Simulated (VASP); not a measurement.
The system is HgS.

```
Hg S
1.0
     0.00000    2.79076    2.79076
     2.79076    0.00000    2.79076
     2.79076    2.79076    0.00000
Hg S
1 1
Direct
  0.00000 0.00000 0.00000
  0.50000 0.50000 0.50000
```

Measurements of this composition are mostly on another form, of space group No. 152.

```yaml
Program: VASP 6.6.1
Task: relaxation of cell and atoms
Functional: PBE
Dispersion: D3(BJ)
Potentials_or_basis: VASP PAW PBE potentials, release 64 (Hg, S)
Cutoff: 600 eV
k_mesh: 14 × 14 × 14
Occupations: gaussian, width 0.1 eV
Spin: no spin polarisation
```

At the start: pressure -3.0 GPa; volume 21.74 Å³/atom.

**Question.** Where does the relaxation end?

**Answer.** Over 3 steps the energy falls by 9.0 meV/atom and the volume is 20.80 Å³/atom (-4.3 %); space group Fm-3m (No. 225, to 0.05 Å).

The path:
```csv
step,energy change (eV),largest force (eV/Å),pressure (GPa),volume (Å³)
1,0.0000,0.0000,-2.95,43.47
2,-0.0158,0.0000,1.17,41.00
3,-0.0180,0.0000,-0.04,41.61
```

Final structure:
```xyz
2
Lattice="0.0000 2.7503 2.7503 2.7503 0.0000 2.7503 2.7503 2.7503 0.0000" Properties=species:S:1:pos:R:3 pbc="T T T"
Hg    0.0000    0.0000    0.0000
S     2.7503    2.7503    2.7503
```

Caveat: pairwise dispersion overbinds metals, which lowers pressure and volume.

Run time: the PBE+D3(BJ) cell relaxation behind this (2 atoms in its input) took 56 s on one MPI rank of Intel Xeon Platinum 8559C (Emerald Rapids). Command: `mpirun -np 1 vasp_std > vasp.out`. The host was shared with other jobs, which can slow a run.
